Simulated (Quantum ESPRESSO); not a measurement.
Runs of Quantum ESPRESSO 7.5 on In2Au. It takes space group Fm-3m (No. 225, cubic). Conventional cell: a = 6.502 Å, b = 6.502 Å, c = 6.502 Å, α = 90.00°, β = 90.00°, γ = 90.00°. Au (site symmetry m-3m) has 8 In at 2.82 Å as nearest neighbours. In (site symmetry -43m) is surrounded by 4 Au at 2.82 Å. 

```csv
task,level,potentials or basis,spin,U,cell,k mesh,cutoff (eV),smearing,iterations,mixing beta,form of the LDA correlation,start of the occupations,hubbard projectors,mesh quality,gap on the mesh (eV),pressure (GPa)
energy-loss spectrum,PBEsol,PseudoDojo 0.4.1 SR PBE standard,off,-,as given,3 × 3 × 3,1034,cold 0.136 eV,200,0.5,-,-,-,coarse,none,1.1
phonons,LDA,GBRV 1.5 LDA,off,-,relaxed,7 × 7 × 7,612,cold 0.272 eV,-,0.5,PZ81,-,-,not flagged,none,-0.1
Hubbard U by linear response,PBE+U,JTH 2.0 PBE,off,Au d U = 0.0001 eV,as given,6 × 6 × 6,490,gaussian 0.136 eV,-,0.3,-,default,atomic,not flagged,none,-
energy-loss spectrum,PBEsol,PseudoDojo 0.4 FR PBEsol standard,"SOC, no magnetisation",-,as given,"2 × 2 × 2, shifted",1034,gaussian 0.2 eV,200,0.5,-,-,-,coarse,-,(a)
```

**Question.** Estimate the missing entries.

**Answer.** (a) -1.5.

Caveats: some runs use coarse meshes; the Lanczos chain is short for so many electrons, so humps in the spectrum may be artefacts (some runs); the potentials were made for another functional, which shifts forces and pressure (some runs); the cutoff is low for these files, which shifts pressure and relaxed volume (some runs); U without spin polarisation on a metal has little footing (some runs); the U is typed as a test and isn't derived for this compound (some runs); the wave vector is under the mesh spacing, so the intraband response is poorly sampled (some runs).

A k mesh can miss the band edges, and rows without SOC leave out spin-orbit coupling on Au, In.

A gap of «none» marks a metal or a gap under the smearing width.

The runs don't all hold the same shells in valence.

Timing: 4 timed runs behind this took 4.7 to 19 min of wall time each, on one thread of Arm Neoverse V1. For example: LDA phonon run, 14 min. The hosts were shared, so the times are rough.
